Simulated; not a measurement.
**Gradients around a point defect in PbSe with Li replacing Pb**

Defect: Li replacing Pb, cell charge -1, 54 atoms; a supercell of PbSe (rock salt type, Fm-3m) built from a structure deposited in the COD, with all atoms left at the host's positions.

```cif
data_LiPb26Se27
_symmetry_space_group_name_H-M 'Fm-3m'
_symmetry_Int_Tables_number 225
_cell_length_a 18.3639
_cell_length_b 18.3639
_cell_length_c 18.3639
_cell_angle_alpha 90.000
_cell_angle_beta 90.000
_cell_angle_gamma 90.000
loop_
_atom_site_label
_atom_site_type_symbol
_atom_site_symmetry_multiplicity
_atom_site_Wyckoff_symbol
_atom_site_fract_x
_atom_site_fract_y
_atom_site_fract_z
Li Li 4 a 0.0000 0.0000 0.0000
Pb2 Pb 48 h 0.1667 0.1667 0.0000
Pb5 Pb 32 f 0.3333 0.1667 0.1667
Pb15 Pb 24 e 0.5000 0.5000 0.3333
Se28 Se 32 f 0.1667 0.1667 0.1667
Se30 Se 24 e 0.5000 0.5000 0.1667
Se32 Se 48 i 0.5000 0.3333 0.3333
Se41 Se 4 b 0.5000 0.5000 0.5000
```

One atom of each set is listed; the run and its k-mesh use a cell of 54 atoms with edges of 12.99, 12.99, 12.99 Å.

The numbers come from a DFT calculation (PBE, plane waves and PAW, scalar-relativistic, 420 eV cutoff, Γ-centred 2×2×2 k-points, Fermi–Dirac smearing 0.01 eV, cell charge -1).

Conventions: |V_zz| ≥ |V_yy| ≥ |V_xx|, η = (V_xx − V_yy)/V_zz, C_Q = eQV_zz/h.

Moments used: Q(7Li) = -40.10 mb. A dash for C_Q marks nuclei without such a moment.

**Question.** List the sites by distance from the defect with their parameters.

**Answer.** The run is not spin-polarised.

| site | atoms alike | distance (Å) | V_zz (10²¹ V/m²) | η | C_Q (MHz) |
| --- | --- | --- | --- | --- | --- |
| Li | 1 | 0.00 | 0.00 | – | 0 |
| Se30 | 6 | 3.06 | -6.50 | 0.00 | – |
| Pb2 | 12 | 4.33 | 2.20 | 0.56 | – |
| Se28 | 8 | 5.30 | -0.13 | 0.00 | – |
| Pb15 | 6 | 6.12 | -2.46 | 0.00 | – |
| Se32 | 12 | 6.84 | 0.85 | 0.14 | – |
| Pb5 | 8 | 7.50 | 0.009 | 0.00 | – |
| Se41 | 1 | 9.18 | 0.00 | – | – |

In the pure host every site is cubic and has no gradient, so all of these come from the defect and its images; values under about 0.05 can also be numerical noise.

The impurity has 6 Se at 3.06 Å.

The defect repeats with the cell of 54 atoms, so it feels its images. Se32, Pb5 and Se41 lie about as near to a second image as to the first, so V_zz and η there (zeros too) aren't those beside a lone defect. A uniform background compensates the cell's charge. Spin–orbit coupling is left out, which by the program's warning shifts gradients at and beside heavy atoms such as Pb by some per cent, and by up to a factor of two. With a gap of 0.4 eV on this mesh, small gradients can still move by 0.1 × 10²¹ V/m² or more as the k-mesh gets denser. The neighbours have not yet relaxed around the defect (largest force 0.21 eV/Å), so a real crystal will differ.

A run of the calculation behind this (54 atoms in its input) needed 2 min of wall time on 4 threads of Arm Neoverse V1, with a peak memory of 7.4 GiB. The command was `dft run input.yaml --threads 4 --pin off --max-ram 10240MiB --backend cpu --events-out ev --progress --plain --runs-dir out`. The machine was shared, and the program was a development build.
